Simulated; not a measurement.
ScCo: relaxed-ion elastic tensor

All numbers below come from an electronic-structure code, DFT PBEsol, scalar-relativistic, plane waves, PAW. Settings: 420 eV plane-wave cutoff, Γ-centred 14×14×14 mesh, Fermi-Dirac smearing of 0.15 eV. No spin polarisation.

Relaxed structure:
```
Sc Co
1.0
     3.07364    0.00000    0.00000
     0.00000    3.07364    0.00000
     0.00000    0.00000    3.07364
Sc Co
1 1
Direct
  0.50000 0.50000 0.50000
  0.00000 0.00000 0.00000
```

In a metal, frequencies and elastic constants depend on the k mesh and the smearing, soft modes and shear constants most. Spin polarisation was left out, and a magnetic state may lie lower.

(1) Give the relaxed-ion elastic constants (GPa, Voigt order xx yy zz yz xz xy, on the axes of the cell above).

(2) Is the crystal stable against homogeneous strain?

(3) And the moduli of a polycrystal (Hill averages)?

## Answers

(1)
C11 = 211.8, C12 = 90.3, C13 = 90.3, C22 = 211.8, C23 = 90.3, C33 = 211.8, C44 = 56.6, C55 = 56.6, C66 = 56.6 GPa; the others vanish.

(2) Yes: the least eigenvalue of the tensor is 56.6 GPa.

(3) B = 131 GPa, G = 58 GPa, E = 152 GPa, ν = 0.31.

Cost: 1 run of about 1.9 core-minutes, on Arm Neoverse V1 (shared hosts).